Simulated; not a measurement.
An input (plane waves, PAW) for GaSb that has something wrong with it:

```yaml
crystal:
  lattice:
    - [0.0, 3.10695592, 3.10695592]
    - [3.10695592, 0.0, 3.10695592]
    - [3.10695592, 3.10695592, 0.0]
  atoms:
    - { symbol: Ga, position: [0.0, 0.0, 0.0] }
    - { symbol: Sb, position: [0.75, 0.75, 0.75] }
basis:
  ecutwfc: 420
  ecutrho_ratio: 4
kpoints:
  mp_grid: { grid: [10, 10, 10] }
hamiltonian:
  xc: pbe
  hubbard: { sites: [{ species: Sb, l: f, u_eff: 4.0 }] }
scf:
  occupations: { method: gaussian, width: 0.05 }
  max_iter: 100
output:
  forces: true
  stress: true
```

Launched as:
```sh
dft run input.yaml --threads 4 --pin off --max-ram 7168MiB --backend cpu --events-out ev --progress --plain --runs-dir out
```

Q: What is wrong with it?

A: A U on a shell that isn't there. Against the sound input: hamiltonian.hubbard: {"sites": [{"species": "Sb", "l": "f", "u_eff": 4.0}]} (the cap on iterations is only a precaution).

What the program printed:

```
Error: inconsistent input (hamiltonian.hubbard.sites[].l, hamiltonian.hubbard.sites[].shell): the file of Sb doesn't list 4f, and it can't be added: PBE doesn't bind the shell 4f of the free atom, whose level lies at +1.08 eV. Type an atom or ion with it (hamiltonian.pseudopotentials.projection_atoms), take another file or name another shell
```

The input was refused before any iteration. Cost: 0.11 s on 4 threads of Arm Neoverse V1 (shared host), peak memory 0.07 GiB. The run before the change (PBE, 420 eV, 10×10×10 mesh) gave:

| run | P (GPa) | gap on the mesh (eV) | cell moment (μB) | largest force component (eV/Å) |
| --- | --- | --- | --- | --- |
| sound | 0.0 | 0 (bands touch) | – | 0.000 |

The chain of runs began from a cell as deposited in COD, expanded in volume. Of that entry: the entry's cell lengths or inner coordinates differ somewhat from later room-temperature determinations.

Of that run: At this volume the filled and empty bands only touch, so this is a zero-gap semimetal rather than a metal, and a semilocal functional can cause such a touching.
